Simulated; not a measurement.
N-14 nuclear quadrupole resonance in HS₂NO₄F₂

Cell: a computed structure from the Materials Project (it need not be an observed phase).

Space group P2_1 (No. 4); a = 5.2968, b = 7.9784, c = 6.9264 Å, β = 100.36°.

| site | Wyckoff | site symmetry | x | y | z |
| --- | --- | --- | --- | --- | --- |
| H | 2a | 1 | 0.0414 | 0.0044 | 0.7799 |
| S3 | 2a | 1 | 0.6764 | 0.9323 | 0.8952 |
| S5 | 2a | 1 | 0.7710 | 0.2097 | 0.6334 |
| N | 2a | 1 | 0.8469 | 0.0284 | 0.7514 |
| O9 | 2a | 1 | 0.7976 | 0.7761 | 0.9490 |
| O11 | 2a | 1 | 0.4112 | 0.9495 | 0.8135 |
| O13 | 2a | 1 | 0.6371 | 0.3189 | 0.7419 |
| O15 | 2a | 1 | 0.9906 | 0.2562 | 0.5548 |
| F17 | 2a | 1 | 0.7266 | 0.0469 | 0.0851 |
| F19 | 2a | 1 | 0.5639 | 0.1410 | 0.4574 |

One atom of each set is listed.

Level of theory: DFT, r2SCAN, plane waves and PAW, scalar-relativistic, 500 eV cutoff, Γ-centred 5×3×4 k-points, Fermi–Dirac smearing 0.02 eV.

N-14: I = 1, Q = 20.44 mb (year-2017 value). Static lattice, zero field.

(1) Predict the zero-field N-14 lines of each site.

Answers

(1) For I = 1 the lines are ν± = (3/4)|C_Q|(1 ± η/3) and ν₀ = |C_Q|η/2.

```csv
site,atoms,V_zz (10²¹ V/m²),C_Q (MHz),η,line frequencies (MHz)
N,2,-11.67,-5.77,0.42,"1.20, 3.72, 4.93"
```

At N V_zz stands upright on the plane through its three neighbours (within 4°).

The largest force is 0.8 eV/Å, so the atoms aren't at the calculated equilibrium and relaxing them would move these values.

Run time: the run behind this (20 atoms in its input) needed 2.7 min of wall time on one thread of Arm Neoverse V1. The command was `dft run input.yaml --threads 1 --pin off --max-ram 2560MiB --backend cpu --events-out ev --progress --plain --runs-dir out`. The host was shared, and the program was a development build.
